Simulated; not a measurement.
# K3IO: maximally localised Wannier functions, part 2 of 3

Aim: build maximally localised Wannier functions for K3IO from several sets of trial orbitals, and check spreads and centres, and how well the models interpolate the bands. The runs, in order: PBE, anion s p, 4×4×4; PBE, anion s p, 2×2×2; PBE, anion p, 4×4×4; PBE, cation s and anion p, disentangled, 4×4×4; r2SCAN, anion s p, 4×4×4; r2SCAN, cation s and anion p, disentangled, 4×4×4; r2SCAN, anion p, 4×4×4 (level, trial orbitals, Wannier mesh).

Plane waves, PAW; no spin-orbit coupling unless a run is so named. The steps go on from the part before.

**4. PBE, anion p, 4×4×4**

input.yaml

```yaml
crystal:
  lattice:
    - [5.2941794685, 0.0, 0.0]
    - [0.0, 5.2941794685, 0.0]
    - [0.0, 0.0, 5.2941794685]
  atoms:
    - { symbol: K, position: [0.5, 0.0, 0.0] }
    - { symbol: K, position: [0.0, 0.5, 0.0] }
    - { symbol: K, position: [0.0, 0.0, 0.5] }
    - { symbol: I, position: [0.5, 0.5, 0.5] }
    - { symbol: O, position: [0.0, 0.0, 0.0] }
kpoints:
  mp_grid: { grid: [4, 4, 4] }
  band_path:
    path:
      - [[0.0, 0.0, 0.0], [-4.498289440907e-51, 0.5, -2.425216794972e-35], [0.5, 0.5, -8.488258782401e-35], [0.0, 0.0, 0.0], [0.5, 0.5, 0.5], [-4.498289440907e-51, 0.5, -2.425216794972e-35]]
      - [[0.5, 0.5, 0.5], [0.5, 0.5, -8.488258782401e-35]]
    npoints: 10
hamiltonian:
  xc: pbe
scf:
  occupations: { method: fixed }
  n_extra_bands: 6
output:
  forces: false
  stress: false
  eigenvalues: true
  wannier:
    kmesh: [4, 4, 4]
    projections: [{ species: O, l: p, shell: 2 }, { species: I, l: p, shell: 5 }]
    minimise: true
    write_hr: true
    conv_tol: 1.0e-08
    max_iter: 3000
  write_density: true
  write_potential: true
  elf: true
  volumetric_format: npy
```

Started as:

```bash
$ dft run input.yaml --threads 2 --pin off --max-ram 29491MiB --backend cpu --events-out ev --progress --plain --runs-dir out
```

The program printed (excerpt; [...] marks lines left out):

```text
scf.n_extra_bands = 6 over 25 filled bands (N_el = 50.0): the run solves 31 bands
[...]
Pseudopotentials: kind: paw
Pseudopotential: K, paw, valence charge 9, recommended cutoff 420 eV (normal), K.paw
Pseudopotential: I, paw, valence charge 17, recommended cutoff 420 eV (normal), I.paw
Pseudopotential: O, paw, valence charge 6, recommended cutoff 420 eV (normal), O.paw
Functional definition: PBE
[...]
SCF converged after 7 iterations
Free energy (F): -12697.441057 eV
[...]
E sigma→0 (E₀):  -12697.441057 eV
Fermi energy:    5.569103 eV
[...]
--- Band table (eV; the first three rows and the last of 10) ---
[...]
Wannier search: line search 1 of at most 3000: gauge-dependent spread (as the search counts it) 0.0217793 Å², largest recent change 4.9e-2 Å² and fall left 3.4e-6 Å² against conv_tol 1.0e-8 Å², 0 stops escaped
```

Wall time 4.8 s (2 threads of AMD EPYC 7R13 (Zen 3), shared host); peak memory 0.55 GiB.

wannier.win, as written (k points left out):

```
! dft wannier90 interface
! projections by site (counted from 0) and shell: 4 2P, 3 5P
! states of the run's bands (counted from 1): 20-25
! their least projectability: 0.8866
num_bands = 6
num_wann  = 6
num_iter  = 2000
conv_tol = 1e-8
conv_window = 5
guiding_centres = true
write_hr = true

begin unit_cell_cart
Ang
  5.2941794685  0.0  0.0
  0.0  5.2941794685  0.0
  0.0  0.0  5.2941794685
end unit_cell_cart

begin atoms_frac
K  0.5  0.0  0.0
K  0.0  0.5  0.0
K  0.0  0.0  0.5
I  0.5  0.5  0.5
O  0.0  0.0  0.0
end atoms_frac

mp_grid = 4 4 4
```

wannier.win names the bands that the functions span: 20-25 (counted from 1; 25 are filled).

The head of wannier.spreads.toml:

```toml
omega_i_ang2 = 11.061919783323503
omega_d_ang2 = 0.0000000000000000000004716278491299142
omega_od_ang2 = 0.02177385009230847
omega_total_ang2 = 11.083693633415812
least_projectability = 0.8866289777478992
b_vectors_match_mmn = true
n_iter = 7
converged = true
rejected_fitted_steps = 0
```

The functions (centres in Å, on-site energies from the top of the filled bands):

```
n      x      y      z  spread (Å²)  on-site (eV)  nearest atoms  distance (Å)
1  0.000  0.000  0.000        1.386        -0.472             O5          0.00
2  0.000  0.000  0.000        1.386        -0.472             O5          0.00
3  0.000  0.000  0.000        1.386        -0.472             O5          0.00
4  2.647  2.647  2.647        2.309        -3.642             I4          0.00
5  2.647  2.647  2.647        2.309        -3.642             I4          0.00
6  2.647  2.647  2.647        2.309        -3.642             I4          0.00
```

The largest hoppings ⟨m, 0|H|n, R⟩, one of each Hermitian pair (signs follow the phases of the functions):

```
m  n      R  distance (Å)  t (eV)
3  3  0 1 0          5.29   0.174
1  1  0 0 1          5.29   0.174
2  2  1 0 0          5.29   0.174
5  5  1 0 0          5.29   0.095
6  6  0 1 0          5.29   0.095
4  4  0 0 1          5.29   0.095
4  3  1 0 0          4.58   0.057
4  3  0 1 1          4.58   0.057
4  3  0 1 0          4.58  -0.057
4  3  1 0 1          4.58  -0.057
6  1  1 0 0          4.58   0.057
6  1  0 1 1          4.58   0.057
4  3  1 1 0          4.58  -0.057
4  3  0 0 1          4.58  -0.057
```

Interpolated bands at the corners of the path, eV from the top of the filled bands:

```
point     e1     e2     e3     e4     e5     e6
    Γ  -3.38  -3.38  -3.38   0.00   0.00   0.00
    X  -4.04  -3.45  -3.45  -0.74  -0.12  -0.12
    M  -3.87  -3.87  -3.51  -0.73  -0.73  -0.19
    Γ  -3.38  -3.38  -3.38   0.00   0.00   0.00
    R  -3.65  -3.65  -3.65  -0.94  -0.94  -0.94
    X  -4.04  -3.45  -3.45  -0.74  -0.12  -0.12
    R  -3.65  -3.65  -3.65  -0.94  -0.94  -0.94
    M  -3.87  -3.87  -3.51  -0.73  -0.73  -0.19
```

Along the path each interpolated band stays within 0.01, 0.00, 0.00, 0.02, 0.01, 0.00 eV of the nearest computed level, from the lowest band up.

**5. PBE, cation s and anion p, disentangled, 4×4×4**

input.yaml, as its differences from that of step 4:

```diff
@@ -22,3 +22,3 @@
   occupations: { method: fixed }
-  n_extra_bands: 6
+  n_extra_bands: 9
 output:
@@ -29,3 +29,6 @@
     kmesh: [4, 4, 4]
-    projections: [{ species: O, l: p, shell: 2 }, { species: I, l: p, shell: 5 }]
+    projections:
+      - { species: K, l: s, shell: 4 }
+      - { species: O, l: p, shell: 2 }
+      - { species: I, l: p, shell: 5 }
     minimise: true
@@ -34,5 +37,2 @@
     max_iter: 3000
-  write_density: true
-  write_potential: true
-  elf: true
-  volumetric_format: npy
+    disentanglement: { window: [-4.43, 18.7], frozen_window: [-1.43, 7.5] }
```

Started as:

```bash
$ dft run input.yaml --threads 2 --pin off --max-ram 29491MiB --backend cpu --events-out ev --progress --plain --runs-dir out
```

The program printed (excerpt; [...] marks lines left out):

```text
scf.n_extra_bands = 9 over 25 filled bands (N_el = 50.0): the run solves 34 bands
[...]
Pseudopotentials: kind: paw
Pseudopotential: K, paw, valence charge 9, recommended cutoff 420 eV (normal), K.paw
Pseudopotential: I, paw, valence charge 17, recommended cutoff 420 eV (normal), I.paw
Pseudopotential: O, paw, valence charge 6, recommended cutoff 420 eV (normal), O.paw
Functional definition: PBE
[...]
SCF converged after 7 iterations
Free energy (F): -12697.441057 eV
[...]
E sigma→0 (E₀):  -12697.441057 eV
Fermi energy:    5.569134 eV
[...]
--- Band table (eV; the first three rows and the last of 10) ---
[...]
Wannier search: line search 1 of at most 3000: gauge-dependent spread (as the search counts it) 0.1661124 Å², largest recent change 6.8e-1 Å² and fall left 3.4e-4 Å² against conv_tol 1.0e-8 Å², 0 stops escaped
```

Run time: 21 s. Hardware: 2 threads of AMD EPYC 7R13 (Zen 3), shared host; peak memory 0.7 GiB.

wannier.win, as written (k points left out):

```
! dft wannier90 interface
! projections by site (counted from 0) and shell: 0 4S, 1 4S, 2 4S, 4 2P, 3 5P
! states of the run's bands (counted from 1): 1-54
num_bands = 54
num_wann  = 9
num_iter  = 2000
conv_tol = 1e-8
conv_window = 5
dis_win_min = -4.43
dis_win_max = 18.7
dis_froz_min = -1.43
dis_froz_max = 7.5
dis_num_iter = 10000
guiding_centres = true
write_hr = true

begin unit_cell_cart
Ang
  5.2941794685  0.0  0.0
  0.0  5.2941794685  0.0
  0.0  0.0  5.2941794685
end unit_cell_cart

begin atoms_frac
K  0.5  0.0  0.0
K  0.0  0.5  0.0
K  0.0  0.0  0.5
I  0.5  0.5  0.5
O  0.0  0.0  0.0
end atoms_frac

mp_grid = 4 4 4
```

The windows are typed on the program's own energy scale, on which the last band filled by count tops at 5.57 eV.

The head of wannier.spreads.toml:

```toml
omega_i_ang2 = 18.447125615022685
omega_d_ang2 = 0.0000000000000000000000000011601312035954306
omega_od_ang2 = 0.16534883782414211
omega_total_ang2 = 18.612474452846826
least_projectability = -6.892073638203451e-16
b_vectors_match_mmn = true
n_iter = 8
converged = true
rejected_fitted_steps = 0
dis_converged = true
dis_n_iter = 54
dis_n_moved = 3
dis_level_miss = 0.0033017664782180193
```

The functions (centres in Å, on-site energies from the top of the filled bands):

```
n       x       y       z  spread (Å²)  on-site (eV)  nearest atoms  distance (Å)
1   5.294  -2.647  -2.647        2.845         3.236        6 atoms          2.65
2  -2.647   5.294  -2.647        2.845         3.236        6 atoms          2.65
3  -2.647  -2.647   5.294        2.845         3.236        6 atoms          2.65
4   0.000   0.000   0.000        1.321        -0.439             O5          0.00
5   0.000   0.000   0.000        1.321        -0.439             O5          0.00
6   0.000   0.000   0.000        1.321        -0.439             O5          0.00
7   2.647   2.647   2.647        2.038        -2.899             I4          0.00
8   2.647   2.647   2.647        2.038        -2.899             I4          0.00
9   2.647   2.647   2.647        2.038        -2.899             I4          0.00
```

The largest hoppings ⟨m, 0|H|n, R⟩, one of each Hermitian pair (signs follow the phases of the functions):

```
m  n        R  distance (Å)  t (eV)
9  2    1 0 1          2.65  -1.646
9  2   1 -1 1          2.65   1.646
7  3   1 1 -1          2.65   1.646
7  3    1 1 0          2.65  -1.646
1  8  1 -1 -1          2.65   1.646
8  1    0 1 1          2.65  -1.646
1  1    1 0 0          5.29  -0.303
2  2    0 1 0          5.29  -0.303
3  3    0 0 1          5.29  -0.303
7  7    0 0 1          5.29  -0.301
9  9    0 1 0          5.29  -0.301
8  8    1 0 0          5.29  -0.301
1  1    0 0 1          5.29  -0.257
2  2    0 0 1          5.29  -0.257
```

Interpolated bands at the corners of the path, eV from the top of the filled bands (the lowest 1 left out):

```
point     e2     e3     e4     e5     e6    e7    e8    e9
    Γ  -3.38  -3.38   0.00   0.00   0.00  1.13  2.18  2.18
    X  -3.45  -3.45  -0.74  -0.12  -0.12  2.50  3.07  4.43
    M  -3.87  -3.51  -0.73  -0.73  -0.19  3.57  5.59  5.59
    Γ  -3.38  -3.38   0.00   0.00   0.00  1.13  2.18  2.18
    R  -3.65  -3.65  -0.94  -0.94  -0.94  6.49  6.49  6.49
    X  -3.45  -3.45  -0.74  -0.12  -0.12  2.50  3.07  4.43
    R  -3.65  -3.65  -0.94  -0.94  -0.94  6.49  6.49  6.49
    M  -3.87  -3.51  -0.73  -0.73  -0.19  3.57  5.59  5.59
```

Along the path each interpolated band stays within 0.01, 0.01, 0.01, 0.00, 0.00, 0.00, 0.62, 0.48, 0.48 eV of the nearest computed level, from the lowest band up; bands outside the frozen window needn't match, and between the mesh's points a coarse mesh lets the others stray too.

The least projectability is 0.00: some state is hardly reached by the trial orbitals.

**6. r2SCAN, anion s p, 4×4×4**

input.yaml, as its differences from that of step 5:

```diff
@@ -19,6 +19,6 @@
 hamiltonian:
-  xc: pbe
+  xc: r2scan
 scf:
   occupations: { method: fixed }
-  n_extra_bands: 9
+  n_extra_bands: 6
 output:
@@ -30,4 +30,5 @@
     projections:
-      - { species: K, l: s, shell: 4 }
+      - { species: O, l: s, shell: 2 }
       - { species: O, l: p, shell: 2 }
+      - { species: I, l: s, shell: 5 }
       - { species: I, l: p, shell: 5 }
@@ -37,2 +38 @@
     max_iter: 3000
-    disentanglement: { window: [-4.43, 18.7], frozen_window: [-1.43, 7.5] }
```

Started as:

```bash
$ dft run input.yaml --threads 2 --pin off --max-ram 29491MiB --backend cpu --events-out ev --progress --plain --runs-dir out
```

The program printed (excerpt; [...] marks lines left out):

```text
scf.n_extra_bands = 6 over 25 filled bands (N_el = 50.0): the run solves 31 bands
[...]
Pseudopotentials: kind: paw
Pseudopotential: K, paw, valence charge 9, recommended cutoff 500 eV (meta_gga), K.paw
Pseudopotential: I, paw, valence charge 17, recommended cutoff 500 eV (meta_gga), I.paw
Pseudopotential: O, paw, valence charge 6, recommended cutoff 500 eV (meta_gga), O.paw
Functional definition: r2SCAN
[...]
SCF converged after 7 iterations
Free energy (F): -12728.525037 eV
[...]
E sigma→0 (E₀):  -12728.525037 eV
Fermi energy:    5.395093 eV
[...]
--- Band table (eV; the first three rows and the last of 10) ---
[...]
Wannier search: line search 1 of at most 3000: gauge-dependent spread (as the search counts it) 2.8200180 Å², largest recent change 9.0e-2 Å² and fall left 6.7e-4 Å² against conv_tol 1.0e-8 Å², 0 stops escaped
```

Wall time 9.2 s (2 threads of AMD EPYC 7R13 (Zen 3), shared host); peak memory 0.76 GiB.

wannier.win names the bands that the functions span: 9, 20-25, combinations of 16-19 (counted from 1; 25 are filled). Combinations are drawn from entangled bands, so such a model needn't follow any one band.

The head of wannier.spreads.toml:

```toml
omega_i_ang2 = 14.285636358803117
omega_d_ang2 = 0.0012100234603424503
omega_od_ang2 = 1.5103789384310182
omega_total_ang2 = 15.797225320694478
least_projectability = 0.6502676768611897
b_vectors_match_mmn = true
n_iter = 77
converged = true
rejected_fitted_steps = 0
```

The functions (centres in Å, on-site energies from the top of the filled bands):

```
n       x       y       z  spread (Å²)  on-site (eV)  nearest atoms  distance (Å)
1   0.163   0.163  -0.163        1.333        -4.493             O5          0.28
2   0.052   0.052   0.270        1.329        -4.280             O5          0.28
3  -0.270   0.052  -0.052        1.329        -4.280             O5          0.28
4   0.052  -0.270  -0.052        1.329        -4.279             O5          0.28
5   2.329   2.965   2.966        2.641        -6.433             I4          0.55
6   2.546   2.749   2.118        2.612        -6.306             I4          0.55
7   3.177   2.749   2.749        2.612        -6.306             I4          0.55
8   2.546   2.117   2.748        2.612        -6.306             I4          0.55
```

Along the path each interpolated band stays within 0.00, 0.00, 0.01, 0.01, 0.00, 0.01, 0.01, 0.00 eV of the nearest computed level, from the lowest band up.

(Part 2 of 3 ends here.)
